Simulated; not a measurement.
**Charge transition levels of the Sn interstitial in SnS₂, term by term**

These are results of an electronic-structure code, DFT PBE, scalar-relativistic, plane waves, PAW, not measurements. (420 eV cutoff, 2×2×2 k-mesh, shifted by half a step, Gaussian smearing of 0.01 eV, collinear spin in charge +1, +3 alone)

Host crystal, relaxed:

```xyz
3
Lattice="3.7031 0.0000 0.0000 -1.8516 3.2070 0.0000 0.0000 0.0000 6.8277" Properties=species:S:1:pos:R:3 pbc="T T T"
Sn    0.0000    0.0000    0.0000
S     0.0000    2.1380    1.4779
S     1.8516    1.0690    5.3498
```

The Sn interstitial was set at (0.312, 0.625, 0.571) of the host cell, in a supercell of 27 sites (730 Å³), relaxed at fixed cell in each charge q, from a start with the atoms near it displaced at random. In charges +3, +2, +1, 0 some atom moved by up to 2.3 Å, so the relaxed defect can differ in kind from the start: near the site, 1 S at 2.43 Å, 2 S at 2.53 Å, 1 S at 2.69 Å became 2 S at 2.87 Å, 3 S at 2.88 Å, 1 S at 2.89 Å (charge +3); 6 S at 2.90 Å (charge +2); 2 S at 2.88 Å, 4 S at 2.89 Å (charge +1); 4 S at 2.86 Å, 2 S at 2.87 Å (charge 0). The host's Kohn–Sham gap is 1.53 eV and its static dielectric constant 12.3 (mean). For each charge: the supercell's free energy over the neutral one with q electrons exchanged at the valence band top, F(q) − F(0) + qE_v; the image-charge term; and the term that aligns the potential far from the defect with the host's.

```json
{"q": "+3", "F(q) − F(0) + qE_v (eV)": "-4.917", "image charge (eV)": "1.962", "alignment (eV)": "0.749"}
{"q": "+2", "F(q) − F(0) + qE_v (eV)": "-4.191", "image charge (eV)": "0.872", "alignment (eV)": "0.748"}
{"q": "+1", "F(q) − F(0) + qE_v (eV)": "-2.159", "image charge (eV)": "0.218", "alignment (eV)": "0.506"}
{"q": "0", "F(q) − F(0) + qE_v (eV)": "0.000", "image charge (eV)": "0.000", "alignment (eV)": "0.000"}
```

**Question.** Add the terms and find the levels between neighbouring charges, ε(q/q′) = [A(q′) − A(q)]/(q − q′), with and without the two corrections.

**Answer.** A(q): -2.206 eV for +3, -2.571 eV for +2, -1.435 eV for +1, 0.000 eV for 0.
| level | corrected (eV over E_v) | uncorrected (eV) |
| --- | --- | --- |
| (+3/+2) | -0.36 | 0.73 |
| (+2/+1) | 1.14 | 2.03 |
| (+1/0) | 1.43 | 2.16 |

As a check, a point charge in a simple cubic cell of this volume has q²αe²/(2εL) = 0.184 q² eV (e² = 14.40 eV Å, α = 2.837, L = 9.00 Å); the shape of the real cell and the anisotropy of ε can change it somewhat. The term grows as q², so it pushes donor levels down and acceptor levels up. The program doubts the alignment for q = +3, so levels beside it are uncertain by about that term.

**Question.** Which of these charges is lowest with the Fermi level at the valence band top, at mid-gap and at the conduction band bottom?

**Answer.** The line A(q) + qE_F that lies lowest gives the charge: +2 at E_F = 0.00 eV, +2 at E_F = 0.77 eV, 0 at E_F = 1.53 eV. (+3/+2) falls outside this Kohn–Sham gap, so the change of charge isn't reached within it; the real gap is usually wider and may hold a localised level, while a level that comes from a carrier in the host's bands only marks the band edge and moves with it. In charge +3, +1 the cell has partly filled levels, from a carrier spread over the host's bands, a defect level that the small cell broadens into a band, or a degenerate defect level, so the levels beside it are doubtful. In charge +3 the extra carrier may sit in the host's bands, sampled away from their edge; a term of -0.36 eV would put the level beside it at that edge (it also undoes corrections that don't apply to a spread carrier) and isn't included above. Without the alignment that the program doubts, the level (+3/+2) would lie at 0.38 eV, inside the gap, so these runs don't decide whether the defect changes charge there. Charges beyond those computed could lie lower near the band edges.

**Question.** The neutral defect forms at 0.05 eV with atoms taken from and returned to the elements. What are the formation energies at those three Fermi levels, and what share of sites would hold the defect at 1200 K with E_F at mid-gap, if the host still stood at that temperature?

**Answer.** E_f = E_f(0) + A(q) + qE_F = -2.52, -0.99, 0.05 eV. With E_f this low the dilute formula fails: the defect would form in large numbers and pin the Fermi level, or these chemical potentials lie outside the host's range of stability. This is the Sn-rich limit; a poorer supply of Sn, or a competing compound of it, raises E_f. The small cell and the narrow Kohn–Sham gap leave errors of tenths of an eV or more.

The interstitial acts as a double donor: +2 is the lowest of the computed charges at mid-gap, whether or not the corrections are included. This fits the chemistry of tin, which readily gives up its two 5p electrons but holds the deeper 5s pair, so the defect is probably Sn(II) in a host of Sn(IV). The long Sn–S contacts, near 2.9 Å, suit the larger divalent ion. A third ionisation would have to break into the 5s pair or take an electron from the sulfur 3p valence band, so +3 is unlikely to be a true Sn(III) centre.

The contacts barely change between +2 and neutral, which suggests that the two returned electrons enter states derived from the host's conduction band, of Sn 5s and S 3p antibonding character, rather than an orbital of the interstitial. The energies don't settle this: the upper two levels lie high in the gap with the corrections but above the conduction band bottom without them, so the calculation supports donor character but not a donor depth.

Time and hardware: 7 of the runs behind this (inputs of 2 to 32 atoms) needed 3.7 s to 5.9 min of wall time each (median 52 s), on 1 to 10 threads of various Intel Xeon processors (where recorded). Among them: PBE single point (27 atoms), 3.7 s on 4 threads; PBE relaxation (4 runs, 28 atoms), 52 s to 5.9 min each on 4 threads. Launch command of the longest: `dft run input.yaml --threads 4 --pin off --max-ram 10240MiB --backend cpu --events-out ev --progress --plain --runs-dir out`. Each time covers all that its run computed. Some machines were shared, and the program was a development build.
